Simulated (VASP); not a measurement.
Crystal: Ti3In.

```
CELL_PARAMETERS angstrom
0.00000 3.32106 3.32106
3.32106 0.00000 3.32106
3.32106 3.32106 0.00000
ATOMIC_POSITIONS crystal
In 0.50000 0.50000 0.50000
Ti 0.25000 0.25000 0.25000
Ti 0.00000 0.00000 0.00000
Ti 0.75000 0.75000 0.75000
```

The cell comes from a database or a generator and needn't be the stable form of this composition.

* Program: VASP 6.6.1
* Task: relaxation of cell and atoms
* Functional: r2SCAN
* Dispersion: D4
* Potentials or basis: VASP PAW PBE potentials, release 64 (In_d, Ti_sv)
* Cutoff: 600 eV
* k mesh: 7 × 7 × 7
* Occupations: methfessel-paxton, width 0.1 eV
* Spin: no spin polarisation

At the start: pressure -2.6 GPa; volume 18.31 Å³/atom.

**Question.** How do energy, volume and symmetry change on relaxing?

**Answer.** Over 3 steps the energy falls by 3.6 meV/atom and the volume is 17.88 Å³/atom (-2.3 %); space group Fm-3m (No. 225, to 0.05 Å).

Step by step:
| step | energy change (eV) | largest force (eV/Å) | pressure (GPa) | volume (Å³) |
| --- | --- | --- | --- | --- |
| 1 | 0.0000 | 0.0000 | -2.64 | 73.26 |
| 2 | -0.0036 | 0.0000 | 2.52 | 70.11 |
| 3 | -0.0143 | 0.0000 | -0.03 | 71.54 |

Final structure:
```
In Ti
1.0
     0.00000    3.29484    3.29484
     3.29484    0.00000    3.29484
     3.29484    3.29484    0.00000
In Ti
1 3
Direct
  0.50000 0.50000 0.50000
  0.25000 0.25000 0.25000
  0.00000 0.00000 0.00000
  0.75000 0.75000 0.75000
```

Caveat: the PAW data sets were made with another functional, which shifts forces and pressure a little; pairwise dispersion overbinds metals, which lowers pressure and volume.

Timing: the r2SCAN+D4 cell relaxation behind this (4 atoms in its input) took 8.3 min on one MPI rank of Intel Xeon Platinum 8559C (Emerald Rapids). The command was `mpirun -np 1 vasp_std > vasp.out`. The host was shared with other jobs, which can slow a run.
